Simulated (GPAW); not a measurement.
SiC (Moissanite 3C), 2 atoms in the cell. The typed cell holds 2 atoms: a = 3.052 Å, b = 3.028 Å, c = 3.050 Å, α = 62.07°, β = 60.89°, γ = 62.20°.  The cell isn't the ideal one: cell strained at random at fixed volume.

```yaml
Program: GPAW 26.7.0
Task: dielectric tensor
Functional: PBE
Potentials_or_basis: PAW data sets generated in the run's folder for this functional
Cutoff: 550 eV
Basis: pw
k_mesh: 8 × 8 × 8
Occupations: fermi-dirac, width 0.05 eV
Spin: no spin polarisation
Response_ecut: 60 eV
Maxiter: 60
Response_k_mesh: 16 × 16 × 16
Response_bands: 24
Kernels: "[\"RPA\", \"LR0.2\", \"ALDA\"]"
Coarser_k_mesh: 12 × 12 × 12
```

Potentials or basis: PAW data sets generated in the run's folder for this functional, pw.

Launch:

```bash
$ gpaw-setup -f PBE C Si
$ OMP_NUM_THREADS=1 python run.py
```

Hardware: 1 thread of Arm Neoverse V1 (shared host).

Q: How long does it take, and how much memory?

A: Run time: 21 min on 1 thread of Arm Neoverse V1 (shared host), peak memory 1.6 GiB. Counts: scf iterations 29, plane waves 617, bands 11, k points 260.
